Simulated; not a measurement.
Simulated. Plane-wave DFT: natural occupations of the f shells on orthogonalised atomic orbitals at the end of the run, rising, by spin; atoms or cell relaxed as the task says.

```
cell
1.0
     2.0771  -10.8590    0.0000
     2.0771   10.8590    0.0000
     0.0000    0.0000    4.1415
Gd Ge Ni
2 6 2
Direct
  0.1684 0.8316 0.5000
  0.8316 0.1684 0.5000
  0.2835 0.7165 0.0000
  0.7165 0.2835 0.0000
  0.4428 0.5572 0.5000
  0.5572 0.4428 0.5000
  0.0573 0.9427 0.0000
  0.9427 0.0573 0.0000
  0.3898 0.6102 0.0000
  0.6102 0.3898 0.0000
```

Starting moments (μB): Gd number 1 7, Gd number 2 7, Ni number 1 0.8, Ni number 2 0.8; others 0.

cell charge: 0 e
spin: collinear
scf start: atoms
lower state search: off
functional: PBEsol
wave cutoff: 420 eV
k mesh: 4, 4, 4
k shift: 0, 0, 0 mesh steps
gaussian smearing: 0.1 eV
task: single point

Results:

```json
{"shell atom": "1", "shell element": "Gd", "shell spin": "up", "shell occupation 1 (e)": "1", "shell occupation 2 (e)": "1", "shell occupation 3 (e)": "1", "shell occupation 4 (e)": "1", "shell occupation 5 (e)": "1", "shell occupation 6 (e)": "1", "shell occupation 7 (e)": "1"}
{"shell atom": "1", "shell element": "Gd", "shell spin": "down", "shell occupation 1 (e)": "0.01", "shell occupation 2 (e)": "0.01", "shell occupation 3 (e)": "0.02", "shell occupation 4 (e)": "0.02", "shell occupation 5 (e)": "0.02", "shell occupation 6 (e)": "0.03", "shell occupation 7 (e)": "0.03"}
{"shell atom": "2", "shell element": "Gd", "shell spin": "up", "shell occupation 1 (e)": "1", "shell occupation 2 (e)": "1", "shell occupation 3 (e)": "1", "shell occupation 4 (e)": "1", "shell occupation 5 (e)": "1", "shell occupation 6 (e)": "1", "shell occupation 7 (e)": "1"}
{"shell atom": "2", "shell element": "Gd", "shell spin": "down", "shell occupation 1 (e)": "0.01", "shell occupation 2 (e)": "0.01", "shell occupation 3 (e)": "0.02", "shell occupation 4 (e)": "0.02", "shell occupation 5 (e)": "0.02", "shell occupation 6 (e)": "0.03", "shell occupation 7 (e)": "0.03"}
```

Caveats: Gd without a U keeps its half-filled shell, but its 4f levels lie too near the Fermi level; coarse k mesh; occupations loosely converged; open f or d shells may hold a state above the lowest.

Time and hardware: the PBEsol single point behind this (10 atoms in its input) needed 26 s of wall time on 8 threads of Arm Neoverse V2, with a peak memory of 1.4 GiB. Launch command: `dft run input.yaml --threads 8 --pin off --max-ram 14336MiB --backend cpu --events-out ev --progress --plain --runs-dir out`. The host was shared, so the time is rough. The program was a development build.
